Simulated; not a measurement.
CaZn2P2 (started from an entry of an open crystallographic database) was relaxed with 4 functionals in a plane-wave code, cell and atoms free, the symmetry of the start kept (meshes: PBE 6×6×4, r2SCAN 6×6×4, PBEsol 6×6×4, LDA 6×6×4). No spin polarisation and no zero-point or thermal motion.

The r2SCAN result:
```cif
data_structure
_symmetry_space_group_name_H-M 'P-3m1'
_symmetry_Int_Tables_number 164
_cell_length_a 4.0137
_cell_length_b 4.0137
_cell_length_c 6.8113
_cell_angle_alpha 90.000
_cell_angle_beta 90.000
_cell_angle_gamma 120.000
_cell_volume 95.03
loop_
_atom_site_label
_atom_site_type_symbol
_atom_site_symmetry_multiplicity
_atom_site_Wyckoff_symbol
_atom_site_fract_x
_atom_site_fract_y
_atom_site_fract_z
_atom_site_occupancy
Ca1 Ca 1 a 0.00000 0.00000 0.00000 1
Zn1 Zn 2 d 0.33333 0.66667 0.63314 1
P1 P 2 d 0.33333 0.66667 0.26342 1
```

The symmetry is P-3m1 (No. 164, trigonal); a = 4.014 Å, c = 6.811 Å in the conventional setting, 19.01 Å³ an atom. Around Ca lie 6 P at 2.93 Å; around Zn lie 4 P at 2.42–2.52 Å; around P lie 4 Zn at 2.42–2.52 Å and 3 Ca at 2.93 Å.

Problem. Order the functionals by the relaxed volume, smallest first.
A. LDA
B. PBE
C. r2SCAN
D. PBEsol

Solution. A (17.86 Å³/atom), D (18.49 Å³/atom), C (19.01 Å³/atom), B (19.35 Å³/atom).

Problem. What lattice does PBE give?

Solution. a = 4.042 Å, c = 6.836 Å; the volume differs by +1.8 % from r2SCAN's. Ca has 6 P at 2.94 Å; Zn has 4 P at 2.44–2.54 Å; P has 4 Zn at 2.44–2.54 Å and 3 Ca at 2.94 Å.

Problem. What lattice does LDA give?

Solution. a = 3.941 Å, c = 6.639 Å; the volume differs by -6.0 % from r2SCAN's. Ca is surrounded by 6 P at 2.86 Å; Zn is surrounded by 4 P at 2.38–2.48 Å; P is surrounded by 4 Zn at 2.38–2.48 Å and 3 Ca at 2.86 Å.

Problem. Held at the r2SCAN cell, what mean stress do LDA and PBE find, and does its sign point to their own minimum?

Solution. Yes. LDA -4.48 GPa, and its relaxed volume is -6.0 % from r2SCAN's; PBE +1.44 GPa, and its relaxed volume is +1.8 % from r2SCAN's. Compression counts positive, so a positive stress asks for a larger cell.

Wall times with 5 atoms in the input: LDA single point, 3.9 s; PBE band structure, 5.7 s; PBE relaxation, 6.3 s; PBEsol relaxation, 7.8 s; LDA relaxation, 8.9 s; r2SCAN relaxation, 18 s. They ran on 2 threads of AMD EPYC 7R13 (Zen 3). Launch command: `dft run input.yaml --threads 2 --pin off --max-ram 20275MiB --backend cpu --events-out ev --progress --plain --runs-dir out`. This isn't a like-for-like benchmark. The hosts were shared, and the program was a development build.
